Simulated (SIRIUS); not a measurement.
**MnPt in SIRIUS: convergence with k mesh**

Input of the first run (k mesh 1 × 1 × 1); the others differ in this setting and in those tied to it:

File sirius.json:

```json
{
  "control": {
    "processing_unit": "cpu",
    "std_evp_solver_name": "lapack",
    "gen_evp_solver_name": "lapack",
    "verbosity": 2,
    "print_forces": true,
    "ortho_rf": true,
    "use_second_variation": true,
    "rmt_max": 3.0,
    "num_bands_to_print": 24,
    "save_wf": true
  },
  "parameters": {
    "electronic_structure_method": "full_potential_lapwlo",
    "xc_functionals": ["XC_GGA_X_PBE", "XC_GGA_C_PBE"],
    "core_relativity": "dirac",
    "valence_relativity": "iora",
    "num_fv_states": 39,
    "smearing": "fermi_dirac",
    "smearing_width": 0.0018374661,
    "pw_cutoff": 20,
    "gk_cutoff": 3.7,
    "lmax_apw": 11,
    "lmax_rho": 8,
    "lmax_pot": 8,
    "num_mag_dims": 1,
    "auto_rmt": 0,
    "ngridk": [1, 1, 1],
    "shiftk": [0, 0, 0],
    "num_dft_iter": 80,
    "energy_tol": 1e-07,
    "density_tol": 1e-05,
    "use_symmetry": true
  },
  "settings": {"tol_ne": 1e-10},
  "iterative_solver": {"type": "exact"},
  "mixer": {"type": "anderson", "beta": 0.4, "max_history": 8},
  "unit_cell": {
    "lattice_vectors": [[5.3479249327, 0.0, 0.0], [0.0, 5.3479249327, 0.0], [0.0, 0.0, 6.9163976161]],
    "atom_types": ["Mn", "Pt"],
    "atom_files": {"Mn": "Mn.json", "Pt": "Pt.json"},
    "atoms": {"Mn": [[0.0, 0.0, 0.0, 0.0, 0.0, 4.0]], "Pt": [[0.5, 0.5, 0.5, 0.0, 0.0, 0.0]]}
  }
}
```

The input Mn.json:

```json
{
  "name": "manganese",
  "symbol": "Mn",
  "number": 25,
  "mass": 54.938045,
  "rmin": 1e-06,
  "rmt": 2.38,
  "nrmt": 800,
  "rinf": 15.98,
  "core": "1s2s2p",
  "valence": [
    {"basis": [{"enu": 0.17, "dme": 0, "n": 0, "auto": 0}, {"enu": 0.17, "dme": 1, "n": 0, "auto": 0}]},
    {"l": 0, "n": 1, "basis": [{"enu": 0.27, "dme": 0, "n": 0, "auto": 0}]},
    {"l": 1, "n": 2, "basis": [{"enu": 0.27, "dme": 0, "n": 0, "auto": 0}]},
    {"l": 2, "n": 3, "basis": [{"enu": 0.27, "dme": 0, "n": 0, "auto": 0}]},
    {"l": 3, "n": 4, "basis": [{"enu": 0.27, "dme": 0, "n": 0, "auto": 0}]}
  ],
  "lo": [
    {"l": 0, "basis": [{"enu": 0.27, "dme": 0, "n": 0, "auto": 0}, {"enu": 0.27, "dme": 1, "n": 0, "auto": 0}]},
    {
      "l": 0,
      "basis": [{"enu": -2.669, "dme": 0, "n": 3, "auto": 1}, {"enu": -2.669, "dme": 1, "n": 3, "auto": 1}]
    },
    {"l": 0, "basis": [{"enu": -2.669, "dme": 1, "n": 3, "auto": 1}, {"enu": 0.27, "dme": 0, "n": 0, "auto": 0}]},
    {"l": 0, "basis": [{"enu": 0.27, "dme": 0, "n": 0, "auto": 0}, {"enu": 3.0947, "dme": 0, "n": 0, "auto": 0}]},
    {"l": 1, "basis": [{"enu": 0.27, "dme": 0, "n": 0, "auto": 0}, {"enu": 0.27, "dme": 1, "n": 0, "auto": 0}]},
    {
      "l": 1,
      "basis": [{"enu": -1.5372, "dme": 0, "n": 3, "auto": 1}, {"enu": -1.5372, "dme": 1, "n": 3, "auto": 1}]
    },
    {
      "l": 1,
      "basis": [{"enu": -1.5372, "dme": 1, "n": 3, "auto": 1}, {"enu": 0.27, "dme": 0, "n": 0, "auto": 0}]
    },
    {"l": 1, "basis": [{"enu": 0.27, "dme": 0, "n": 0, "auto": 0}, {"enu": 3.5184, "dme": 0, "n": 0, "auto": 0}]},
    {"l": 2, "basis": [{"enu": 0.27, "dme": 0, "n": 0, "auto": 0}, {"enu": 0.27, "dme": 1, "n": 0, "auto": 0}]},
    {"l": 2, "basis": [{"enu": 0.27, "dme": 1, "n": 0, "auto": 0}, {"enu": 0.27, "dme": 2, "n": 0, "auto": 0}]},
    {"l": 2, "basis": [{"enu": 0.27, "dme": 0, "n": 0, "auto": 0}, {"enu": 3.024, "dme": 0, "n": 0, "auto": 0}]},
    {"l": 3, "basis": [{"enu": 0.27, "dme": 0, "n": 0, "auto": 0}, {"enu": 0.27, "dme": 1, "n": 0, "auto": 0}]},
    {"l": 3, "basis": [{"enu": 0.27, "dme": 0, "n": 0, "auto": 0}, {"enu": 3.3418, "dme": 0, "n": 0, "auto": 0}]}
  ],
  "free_atom": [... radial grid and density of the free atom, the start of the SCF ...]
}
```

Contents of Pt.json:

```json
{
  "name": "platinum",
  "symbol": "Pt",
  "number": 78,
  "mass": 195.084,
  "rmin": 1e-06,
  "rmt": 2.63,
  "nrmt": 800,
  "rinf": 13.69,
  "core": "1s2s2p3s3p3d4s4p4d",
  "valence": [
    {"basis": [{"enu": 0.17, "dme": 0, "n": 0, "auto": 0}, {"enu": 0.17, "dme": 1, "n": 0, "auto": 0}]},
    {"l": 0, "n": 1, "basis": [{"enu": 0.27, "dme": 0, "n": 0, "auto": 0}]},
    {"l": 1, "n": 2, "basis": [{"enu": 0.27, "dme": 0, "n": 0, "auto": 0}]},
    {"l": 2, "n": 3, "basis": [{"enu": 0.27, "dme": 0, "n": 0, "auto": 0}]},
    {"l": 3, "n": 4, "basis": [{"enu": 0.27, "dme": 0, "n": 0, "auto": 0}]},
    {"l": 4, "n": 5, "basis": [{"enu": 0.27, "dme": 0, "n": 0, "auto": 0}]}
  ],
  "lo": [
    {"l": 0, "basis": [{"enu": 0.27, "dme": 0, "n": 0, "auto": 0}, {"enu": 0.27, "dme": 1, "n": 0, "auto": 0}]},
    {
      "l": 0,
      "basis": [{"enu": -3.2487, "dme": 0, "n": 5, "auto": 1}, {"enu": -3.2487, "dme": 1, "n": 5, "auto": 1}]
    },
    {
      "l": 0,
      "basis": [{"enu": -3.2487, "dme": 1, "n": 5, "auto": 1}, {"enu": 0.27, "dme": 0, "n": 0, "auto": 0}]
    },
    {"l": 0, "basis": [{"enu": 0.27, "dme": 0, "n": 0, "auto": 0}, {"enu": 2.5832, "dme": 0, "n": 0, "auto": 0}]},
    {"l": 1, "basis": [{"enu": 0.27, "dme": 0, "n": 0, "auto": 0}, {"enu": 0.27, "dme": 1, "n": 0, "auto": 0}]},
    {
      "l": 1,
      "basis": [{"enu": -1.5742, "dme": 0, "n": 5, "auto": 1}, {"enu": -1.5742, "dme": 1, "n": 5, "auto": 1}]
    },
    {
      "l": 1,
      "basis": [{"enu": -1.5742, "dme": 1, "n": 5, "auto": 1}, {"enu": 0.27, "dme": 0, "n": 0, "auto": 0}]
    },
    {"l": 1, "basis": [{"enu": 0.27, "dme": 0, "n": 0, "auto": 0}, {"enu": 2.9302, "dme": 0, "n": 0, "auto": 0}]},
    {"l": 2, "basis": [{"enu": 0.27, "dme": 0, "n": 0, "auto": 0}, {"enu": 0.27, "dme": 1, "n": 0, "auto": 0}]},
    {"l": 2, "basis": [{"enu": 0.27, "dme": 1, "n": 0, "auto": 0}, {"enu": 0.27, "dme": 2, "n": 0, "auto": 0}]},
    {"l": 2, "basis": [{"enu": 0.27, "dme": 0, "n": 0, "auto": 0}, {"enu": 2.5253, "dme": 0, "n": 0, "auto": 0}]},
    {"l": 3, "basis": [{"enu": 0.27, "dme": 0, "n": 0, "auto": 0}, {"enu": 0.27, "dme": 1, "n": 0, "auto": 0}]},
    {
      "l": 3,
      "basis": [{"enu": -2.1156, "dme": 0, "n": 4, "auto": 1}, {"enu": -2.1156, "dme": 1, "n": 4, "auto": 1}]
    },
    {
      "l": 3,
      "basis": [{"enu": -2.1156, "dme": 1, "n": 4, "auto": 1}, {"enu": 0.27, "dme": 0, "n": 0, "auto": 0}]
    },
    {"l": 3, "basis": [{"enu": 0.27, "dme": 0, "n": 0, "auto": 0}, {"enu": 3.6241, "dme": 0, "n": 0, "auto": 0}]},
    {"l": 4, "basis": [{"enu": 0.27, "dme": 0, "n": 0, "auto": 0}, {"enu": 0.27, "dme": 1, "n": 0, "auto": 0}]},
    {"l": 4, "basis": [{"enu": 0.27, "dme": 0, "n": 0, "auto": 0}, {"enu": 3.0458, "dme": 0, "n": 0, "auto": 0}]}
  ],
  "free_atom": [... radial grid and density of the free atom, the start of the SCF ...]
}
```

File sirius_start.json:

```json
{
  "control": {
    "processing_unit": "cpu",
    "std_evp_solver_name": "lapack",
    "gen_evp_solver_name": "lapack",
    "verbosity": 1,
    "print_forces": false,
    "ortho_rf": true,
    "use_second_variation": true,
    "rmt_max": 3.0,
    "num_bands_to_print": 24,
    "save_wf": false
  },
  "parameters": {
    "electronic_structure_method": "full_potential_lapwlo",
    "xc_functionals": ["XC_LDA_X", "XC_LDA_C_PW"],
    "core_relativity": "dirac",
    "valence_relativity": "iora",
    "num_fv_states": 39,
    "smearing": "fermi_dirac",
    "smearing_width": 0.0055123983,
    "pw_cutoff": 20,
    "gk_cutoff": 2.96,
    "lmax_apw": 11,
    "lmax_rho": 8,
    "lmax_pot": 8,
    "num_mag_dims": 1,
    "auto_rmt": 0,
    "ngridk": [1, 1, 1],
    "shiftk": [0, 0, 0],
    "num_dft_iter": 30,
    "energy_tol": 0.01,
    "density_tol": 0.05,
    "use_symmetry": true
  },
  "settings": {"tol_ne": 1e-10},
  "iterative_solver": {"type": "exact"},
  "mixer": {"type": "anderson", "beta": 0.4, "max_history": 8},
  "unit_cell": {
    "lattice_vectors": [[5.3479249327, 0.0, 0.0], [0.0, 5.3479249327, 0.0], [0.0, 0.0, 6.9163976161]],
    "atom_types": ["Mn", "Pt"],
    "atom_files": {"Mn": "Mn.json", "Pt": "Pt.json"},
    "atoms": {"Mn": [[0.0, 0.0, 0.0, 0.0, 0.0, 4.0]], "Pt": [[0.5, 0.5, 0.5, 0.0, 0.0, 0.0]]}
  }
}
```

Potentials or basis: all-electron FP-LAPW, apw+lo standard.

The run is started by

```console
$ OMP_NUM_THREADS=1 sirius.scf --input=sirius_start.json --output=start.json
$ OMP_NUM_THREADS=1 sirius.scf --input=sirius.json --output=output.json --task=1
```

Hardware: 1 thread of Arm Neoverse V2, with other jobs on the host.

Problem. The values tried are 1 × 1 × 1, 3 × 3 × 2, 4 × 4 × 3, 5 × 5 × 4, 7 × 7 × 5, 9 × 9 × 7, 11 × 11 × 9, loosest first. From which on does the gap on the mesh stay within 0.01 eV of the tightest run that finished?

Solution. From 4 × 4 × 3 on.

| k mesh | energy less the tightest run, at zero smearing (meV/atom) | gap on the mesh (eV) | SCF cycles | CPU time (s) | peak memory (GiB) |
| --- | --- | --- | --- | --- | --- |
| 1 × 1 × 1 | -2315.75 | 0.304 | 24 | 190 | 0.59 |
| 3 × 3 × 2 | not converged | - | - | - | - |
| 4 × 4 × 3 | 34.95 | 0.000 | 30 | 170 | 0.63 |
| 5 × 5 × 4 | -19.97 | 0.000 | 18 | 140 | 0.65 |
| 7 × 7 × 5 | 0.40 | 0.000 | 29 | 220 | 0.69 |
| 9 × 9 × 7 | 3.05 | 0.000 | 32 | 330 | 0.81 |
| 11 × 11 × 9 | 0.00 | 0.000 | 30 | 440 | 0.98 |

Not settled before the last step: the energy (to 1 meV/atom). Meshes of other sizes hit other points, so gaps and Fermi surfaces needn't settle smoothly. The tightest run that finished is the yardstick and may itself not be fully converged.

Caveat, for the tightest run too: the starting moments collapsed, and a magnetic state may lie lower. Spin-orbit coupling is left out, which matters for the levels of Pt.
